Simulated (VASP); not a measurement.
# TiS2 (Fd-3m) in VASP: single point with PBEsol

Aim: the single point of TiS2 with PBEsol.

Program: VASP 6.6.1. These are calculated values, not measurements. Logs are shortened: lines on timing, memory, paths and dates and some standing lists are left out, and cuts for length are marked.

## (1) The cell of the first run

Symmetry: Fd-3m, No. 227, cubic system. Conventional cell: a = 9.621 Å, b = 9.621 Å, c = 9.621 Å, α = 90.00°, β = 90.00°, γ = 90.00°. Around Ti (site symmetry -3m) lie 6 S at 2.41 Å. S (site symmetry 3m) is surrounded by 3 Ti at 2.41 Å.

Measurements of this composition are mostly on another form, of space group No. 164.

## (2) Single point, PBEsol (relaxed again under DFT PBEsol, scalar-relativistic, plane waves, PAW)

Contents of INCAR:

```
PREC = Accurate ; ENCUT = 520
EDIFF = 1E-6 ; ISMEAR = 0
SIGMA = 0.1 ; LREAL = F
LASPH = T ; NELM = 100
ALGO = Fast ; ISIF = 2
LWAVE = F ; LCHARG = T
GGA = PS ; LELF = T
LVHAR = T ; NBANDS = 60
```

Contents of KPOINTS:

```
regular mesh
0
Gamma
  6 6 6
```

Contents of POSCAR:

```
TiS2
1.0
    0.0000000000      4.8106957623      4.8106957623
    4.8106957623      0.0000000000      4.8106957623
    4.8106957623      4.8106957623      0.0000000000
Ti S
4 8
Direct
    0.1250000000      0.1250000000      0.6250000000
    0.1250000000      0.6250000000      0.1250000000
    0.6250000000      0.1250000000      0.1250000000
    0.1250000000      0.1250000000      0.1250000000
    0.3750069758      0.3750069758      0.3750069758
    0.3750209275      0.8749930242      0.8749930242
    0.8749930242      0.8749930242      0.3750209275
    0.8749930242      0.3750209275      0.8749930242
    0.8749930242      0.8749930242      0.8749930242
    0.8749790725      0.3750069758      0.3750069758
    0.3750069758      0.8749790725      0.3750069758
    0.3750069758      0.3750069758      0.8749790725
```

Potentials or basis: VASP PAW PBE potentials, release 64 (Ti_sv, S).

Run with:

```console
$ cat potpaw_PBE.64/Ti_sv/POTCAR potpaw_PBE.64/S/POTCAR > POTCAR
$ mpirun -np 1 vasp_std > vasp.out
```

OUTCAR:

```text
PREC = Accurate
   ENCUT = 520
   EDIFF = 1E-6
   ISMEAR = 0
   LREAL = F
   LASPH = T
   NELM = 100
   ISIF = 2
   GGA = PS

 ion  position               nearest neighbor table
   1  0.125  0.125  0.625-   5 2.41   9 2.41   8 2.41   6 2.41  10 2.41  11 2.41
   2  0.125  0.625  0.125-   5 2.41   9 2.41   7 2.41   6 2.41  10 2.41  12 2.41
   3  0.625  0.125  0.125-   5 2.41   9 2.41   8 2.41   7 2.41  11 2.41  12 2.41
   4  0.125  0.125  0.125-   6 2.41   7 2.41   8 2.41  10 2.41  11 2.41  12 2.41
   5  0.375  0.375  0.375-   2 2.41   3 2.41   1 2.41
   6  0.375  0.875  0.875-   4 2.41   2 2.41   1 2.41
   7  0.875  0.875  0.375-   4 2.41   3 2.41   2 2.41
   8  0.875  0.375  0.875-   4 2.41   3 2.41   1 2.41
   9  0.875  0.875  0.875-   2 2.41   3 2.41   1 2.41
  10  0.875  0.375  0.375-   4 2.41   2 2.41   1 2.41
  11  0.375  0.875  0.375-   4 2.41   3 2.41   1 2.41
  12  0.375  0.375  0.875-   4 2.41   3 2.41   2 2.41

  LATTYP: Found a face centered cubic cell.
 ALAT       =     9.6213915246

  Lattice vectors:

 A1 = (   0.0000000000,   4.8106957623,   4.8106957623)
 A2 = (   4.8106957623,   0.0000000000,   4.8106957623)
 A3 = (   4.8106957623,   4.8106957623,   0.0000000000)

Analysis of symmetry for initial positions (statically):
=====================================================================
 Subroutine PRICEL returns:
 Original cell was already a primitive cell.

 Routine SETGRP: Setting up the symmetry group for a
 face centered cubic supercell.

 Subroutine GETGRP returns: Found 48 space group operations
 (whereof 24 operations were pure point group operations)
 out of a pool of 48 trial point group operations.

The static configuration has the point symmetry T_d .
 The point group associated with its full space group is O_h .

Analysis of symmetry for dynamics (positions and initial velocities):
=====================================================================
 Subroutine PRICEL returns:
 Original cell was already a primitive cell.

 Routine SETGRP: Setting up the symmetry group for a
 face centered cubic supercell.

 Subroutine GETGRP returns: Found 48 space group operations
 (whereof 24 operations were pure point group operations)
 out of a pool of 48 trial point group operations.

The dynamic configuration has the point symmetry T_d .
 The point group associated with its full space group is O_h .

 Subroutine INISYM returns: Found 48 space group operations
 (whereof 24 operations are pure point group operations),
 and found     1 'primitive' translations

----------------------------------------------------------------------------------------

                                     Primitive cell

  volume of cell :     222.6659

  direct lattice vectors                    reciprocal lattice vectors
     0.000000000  4.810695762  4.810695762    -0.103935070  0.103935070  0.103935070
     4.810695762  0.000000000  4.810695762     0.103935070 -0.103935070  0.103935070
     4.810695762  4.810695762  0.000000000     0.103935070  0.103935070 -0.103935070

  length of vectors
     6.803351191  6.803351191  6.803351191     0.180020822  0.180020822  0.180020822

  position of ions in fractional coordinates (direct lattice)
     0.125000000  0.125000000  0.625000000
     0.125000000  0.625000000  0.125000000
     0.625000000  0.125000000  0.125000000
     0.125000000  0.125000000  0.125000000
     0.375006976  0.375006976  0.375006976
     0.375020928  0.874993024  0.874993024
     0.874993024  0.874993024  0.375020928
     0.874993024  0.375020928  0.874993024
     0.874993024  0.874993024  0.874993024
     0.874979072  0.375006976  0.375006976
     0.375006976  0.874979072  0.375006976
     0.375006976  0.375006976  0.874979072

  ion indices of the primitive-cell ions
   primitive index   ion index
                 1           1
                 2           2
                 3           3
                 4           4
                 5           5
                 6           6
                 7           7
                 8           8
                 9           9
                10          10
                11          11
                12          12

----------------------------------------------------------------------------------------

 KPOINTS: regular mesh

Automatic generation of k-mesh.
 Grid dimensions read from file:
 generate k-points for:    6    6    6

 Generating k-lattice:

  Cartesian coordinates                     Fractional coordinates (reciprocal lattice)
    -0.017322512  0.017322512  0.017322512     0.166666667  0.000000000  0.000000000
     0.017322512 -0.017322512  0.017322512     0.000000000  0.166666667  0.000000000
     0.017322512  0.017322512 -0.017322512     0.000000000  0.000000000  0.166666667

  Length of vectors
     0.030003470  0.030003470  0.030003470

  Shift w.r.t. Gamma in fractional coordinates (k-lattice)
     0.000000000  0.000000000  0.000000000

 Subroutine IBZKPT returns following result:
 ===========================================

 Found     16 irreducible k-points:

 Following reciprocal coordinates:
            Coordinates               Weight
  0.000000  0.000000  0.000000      1.000000
  0.166667  0.000000  0.000000      8.000000
  0.333333  0.000000  0.000000      8.000000
  0.500000  0.000000  0.000000      4.000000
  0.166667  0.166667  0.000000      6.000000
  0.333333  0.166667  0.000000     24.000000
[... 8 lines left out ...]
 -0.333333  0.333333  0.166667     24.000000
 -0.333333  0.500000  0.166667     12.000000
   k-points           NKPTS =     16   k-points in BZ     NKDIM =     16   number of bands    NBANDS=     60
   number of dos      NEDOS =    301   number of ions     NIONS =     12
   total plane-waves  NPLWV = 157464
   dimension x,y,z NGX =    54 NGY =   54 NGZ =   54
   dimension x,y,z NGXF=   108 NGYF=  108 NGZF=  108
   ions per type =               4   8
   NGX,Y,Z   is equivalent  to a cutoff of  13.20, 13.20, 13.20 a.u.
   NGXF,Y,Z  is equivalent  to a cutoff of  26.39, 26.39, 26.39 a.u.
 SYSTEM =  unknown system
   PREC   = accura    normal or accurate (medium, high low for compatibility)
   ISTART =      0    job   : 0-new  1-cont  2-samecut
   ICHARG =      2    charge: 1-file 2-atom 10-const
   ISPIN  =      1    spin polarized calculation?
   LNONCOLLINEAR =      F non collinear calculations
   LSORBIT =      F    spin-orbit coupling
   LASPH  =      T    aspherical Exc in radial PAW
   ENCUT  =  520.0 eV  38.22 Ry    6.18 a.u.  12.65 12.65 12.65*2*pi/ulx,y,z
   NELM   =    100;   NELMIN=  2; NELMDL= -5     # of ELM steps
   EDIFF  = 0.1E-05   stopping-criterion for ELM
   LREAL  =      F    real-space projection
   EDIFFG = 0.1E-04   stopping-criterion for IOM
   NSW    =      0    number of steps for IOM
   IBRION =     -1    ionic relax: 0-MD 1-quasi-New 2-CG
   NFREE  =      0    steps in history (QN), initial steepest desc. (CG)
   ISIF   =      2    stress and relaxation
   ISYM   =      2    0-nonsym 1-usesym 2-fastsym
   POTIM  = 0.5000    time-step for ionic-motion
   TEBEG  =    0.0;   TEEND  =   0.0 temperature during run
   PSTRESS=    0.0 pullay stress
   NELECT =      96.0000    total number of electrons
   NUPDOWN=      -1.0000    fix difference up-down
   EMIN   =  10.00;   EMAX   =-10.00  energy-range for DOS
   EFERMI =   0.00;   METHOD = LEGACY
   ISMEAR =     0;   SIGMA  =   0.10  broadening in eV -4-tet -1-fermi 0-gaus
   EFERMI_NEDOS =   21; number of points for ismear=-14 and -15
   IALGO  =     68    algorithm
   IMIX   =      4    mixing-type and parameters
     AMIX     =   0.40;   BMIX     =  1.00
     AMIX_MAG =   1.60;   BMIX_MAG =  1.00
  volume/ion in A,a.u.               =      18.56       125.22
  Fermi-wavevector in a.u.,A,eV,Ry     =   1.236746  2.337112 20.810681  1.529542
  Thomas-Fermi vector in A             =   2.371342
   LORBIT       =      0    0 simple, 1 ext, 2 COOP (PROOUT), +10 PAW based schemes
   GGA     = PS    functional components
   LHFCALC =     F    Hartree Fock is set to
   AEXX    =    0.0000 exact exchange contribution
   IVDW    =     0    specifies the selected vdW correction
   LEPSILON=     F    determine dielectric tensor
   LRPA    =     F    only Hartree local field effects (RPA)
 non-spin polarized calculation
 RMM-DIIS sequential band-by-band and
 Gauss-broadening in eV      SIGMA  =   0.10
  energy-cutoff  :      520.00
  volume of cell :      222.67
 maximum number of plane-waves:      6014
 NGX is ok and might be reduce to    54
   NGX = 25   NGY = 25   NGZ = 25

 number of electron      95.9999995 magnetization

 Free energy of the ion-electron system (eV)
  ---------------------------------------------------
  ext. energy  EPLUGINS =         0.00000000
  ---------------------------------------------------
  free energy    TOTEN  =       -84.32687257 eV

  energy without entropy =      -84.32480426  energy(sigma->0) =      -84.32583842

 E-fermi :   5.5703     XC(G=0): -10.4281

 val. band max:        5.4174734754   @ k =   0.1667   0.1667   0.0000
 cond. band min:       5.6514162313   @ k =   0.1667   0.1667   0.0000
 fundamental gap:      0.2339427559
 Fermi energy:         5.5703234515

 k-point     1 :       0.0000    0.0000    0.0000
  band No.  band energies     occupation
      1     -51.6227      2.00000
      2     -51.6096      2.00000
      3     -51.6096      2.00000
      4     -51.6096      2.00000
      5     -28.1026      2.00000
      6     -28.0126      2.00000
[... 52 lines left out ...]
     59       7.6039      0.00000
     60       7.6039      0.00000

 k-point     2 :       0.1667    0.0000    0.0000
  band No.  band energies     occupation
      1     -51.6221      2.00000
      2     -51.6103      2.00000
      3     -51.6097      2.00000
      4     -51.6097      2.00000
      5     -28.0961      2.00000
      6     -28.0115      2.00000
[... 879 lines left out ...]
      4     -51.6097      2.00000
      5     -28.0406      2.00000
      6     -28.0406      2.00000
[... 52 lines left out ...]
     59       7.7821      0.00000
     60       8.1793      0.00000

------------------------ aborting loop because EDIFF is reached ----------------------------------------

  FORCE on cell =-STRESS in cart. coord.  units (eV):
  Direction    XX          YY          ZZ          XY          YZ          ZX
  --------------------------------------------------------------------------------------
  -------------------------------------------------------------------------------------
  Total       -0.0149122     -0.0149122     -0.0149122      0.0000000      0.0000000      0.0000000
  in kB       -0.1072995     -0.1072995     -0.1072995      0.0000000      0.0000000      0.0000000
  external PRESSURE =      -0.1072995 kB  Pullay stress =       0.0000000 kB

 VOLUME and BASIS-vectors are now :
 -----------------------------------------------------------------------------
  energy-cutoff  :      520.00
  volume of cell :      222.67
      direct lattice vectors                 reciprocal lattice vectors
     0.000000000  4.810695762  4.810695762    -0.103935070  0.103935070  0.103935070
     4.810695762  0.000000000  4.810695762     0.103935070 -0.103935070  0.103935070
     4.810695762  4.810695762  0.000000000     0.103935070  0.103935070 -0.103935070

 POSITION                                       TOTAL-FORCE (eV/Angst)
 -----------------------------------------------------------------------------------
      3.60802      3.60802      1.20267         0.000000     -0.000000     -0.000000
      3.60802      1.20267      3.60802         0.000000     -0.000000     -0.000000
      1.20267      3.60802      3.60802         0.000000     -0.000000     -0.000000
      1.20267      1.20267      1.20267         0.000000     -0.000000     -0.000000
      3.60809      3.60809      3.60809         0.004785      0.004785      0.004785
      8.41865      6.01344      6.01344        -0.004785      0.004785      0.004785
      6.01344      6.01344      8.41865         0.004785      0.004785     -0.004785
      6.01344      8.41865      6.01344         0.004785     -0.004785      0.004785
      8.41865      8.41865      8.41865        -0.004785     -0.004785     -0.004785
      3.60809      6.01330      6.01330         0.004785     -0.004785     -0.004785
      6.01330      3.60809      6.01330        -0.004785      0.004785     -0.004785
      6.01330      6.01330      3.60809        -0.004785     -0.004785      0.004785
 -----------------------------------------------------------------------------------
    total drift:                                0.000000      0.000000      0.000000

  FREE ENERGIE OF THE ION-ELECTRON SYSTEM (eV)
  ---------------------------------------------------
  free  energy   TOTEN  =       -84.3268725742 eV

  energy  without entropy=      -84.3248042609  energy(sigma->0) =      -84.32583842
```

It took 10 min on 1 thread of Intel Xeon Platinum 8559C (Emerald Rapids), shared host; peak memory 0.46 GiB.

What came out:

```yaml
Free_energy: -84.3269 eV
Pressure: 0.0 GPa
Band_gap_on_the_k_mesh: none (metal or under the smearing width)
```

Caveat: the PAW data sets were made with another functional, which shifts forces and pressure a little.
